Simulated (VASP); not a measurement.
Write the native input for VASP 6.6.1 that does the following.

| Item | Value |
| --- | --- |
| Task | single point |
| Functional | PBEsol |
| Potentials or basis | VASP PAW PBE potentials, release 64 (Al, As) |
| Cutoff | 520 eV |
| k mesh | 9 × 9 × 4 |
| Occupations | gaussian, width 0.02 eV |
| Spin | no spin polarisation |
| Dipole correction | no |
| Further INCAR settings | ALGO = Fast; EDIFF = 1e-07; NBANDS = 16 |

The structure of AlAs lies in POSCAR:

```
AlAs
1.0
    4.0662322371      0.0000000000      0.0000000000
   -2.0331161186      3.5417722001      0.0065164089
    0.0000000000      0.0123662734      6.5046598084
Al As
2 2
Direct
    0.3326896974      0.6653794047      0.0076347118
    0.6561805405      0.3123610710      0.5027892706
    0.3406039354      0.6812078807      0.3662504298
    0.6705258268      0.3410516436      0.8753255878
```

The cell comes from a database or a generator and needn't be the stable form of this composition.

The cell isn't the ideal one: strained and moved within a subgroup.

These files were run (other wordings do the same):

INCAR

```
PREC     = Accurate       # precision mode
ENCUT    = 520            # plane-wave cutoff, eV
EDIFF    = 1E-7           # SCF threshold, eV
ISMEAR   = 0              # smearing method
SIGMA    = 0.02           # smearing width, eV
LREAL    = False          # projectors in reciprocal space
LASPH    = True           # aspherical terms in the spheres
NELM     = 100            # most SCF steps
ALGO     = Fast           # electronic algorithm
ISIF     = 2              # what is computed and relaxed
LWAVE    = False          # write WAVECAR
LCHARG   = False          # write CHGCAR
GGA      = PS             # functional
NBANDS   = 16             # bands
```

KPOINTS

```
Automatic mesh
0
Gamma
  9 9 4
```

Potentials or basis: VASP PAW PBE potentials, release 64 (Al, As).

The run is started by

```sh
$ cat potpaw_PBE.64/Al/POTCAR potpaw_PBE.64/As/POTCAR > POTCAR
$ mpirun -np 1 vasp_std > vasp.out
```

It gave:

| Quantity | Value |
| --- | --- |
| Pressure | -0.8 GPa |
| Largest force | 1.625 eV/Å |
| Band gap on the k mesh | 1.32 eV, direct |

Caveat: the PAW data sets were made with another functional, which shifts forces and pressure a little; an odd mesh through Γ misses points on the zone boundary, where band edges often lie.

It took 2.1 min on 1 thread of Intel(R) Xeon(R) Platinum 8259CL CPU @ 2.50GHz (Skylake/Cascade Lake) (shared host), peak memory 0.28 GiB.
